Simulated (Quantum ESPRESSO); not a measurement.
**BaC2 in Quantum ESPRESSO: the effect of functional**

Crystal: BaC2.

```xyz
3
Lattice="-2.2035 2.2035 3.6345 2.2035 -2.2035 3.6345 2.2035 2.2035 -3.6345" Properties=species:S:1:pos:R:3 pbc="T T T"
Ba    0.0000    0.0000    0.0000
C     0.0000    0.0000    3.0020
C     0.0000    0.0000    4.2670
```

The cell comes from a database or a generator and needn't be the stable form of this composition.

Alike in all runs:

* Program: Quantum ESPRESSO 7.5
* Task: dielectric tensor
* Cutoff: 612 eV
* Density cutoff: 4898 eV
* k mesh: 6 × 6 × 6, shifted
* Occupations: fermi-dirac, width 0.05 eV
* Spin: no spin polarisation

Task: One run gave: pressure -1.8 GPa; largest force 0.26 eV/Å; dielectric constant 3.52 mean. Which functional did it use?
A. BLYP
B. PBE
C. WC
D. PBEsol
E. LDA

Result: C.

| functional | potentials or basis | pressure (GPa) | largest force (eV/Å) | dielectric constant (mean) |
| --- | --- | --- | --- | --- |
| LDA | GBRV 1.5 LDA | -3.9 | 0.47 | 3.52 |
| PBE | GBRV 1.5 PBE | -0.2 | 0.10 | 3.45 |
| PBEsol | GBRV 1.5 PBEsol | -1.9 | 0.17 | 3.51 |
| WC | GBRV 1.5 PBE | -1.8 | 0.26 | 3.52 |
| BLYP | GBRV 1.5 PBE | 1.2 | 0.34 | 3.41 |
| AM05 | GBRV 1.5 PBE | -0.8 | 0.43 | 3.48 |

Caveats: the potentials were made for another functional, which shifts forces and pressure (some runs); the cell is more than 3 GPa from zero pressure, which shifts response properties (some runs).

Timing: 6 timed runs behind this (inputs of 3 atoms) took 4.7 to 6 min of wall time each (median 5.5 min), on one thread of AMD EPYC 7R43 (Zen 3). The hosts were shared with other jobs.
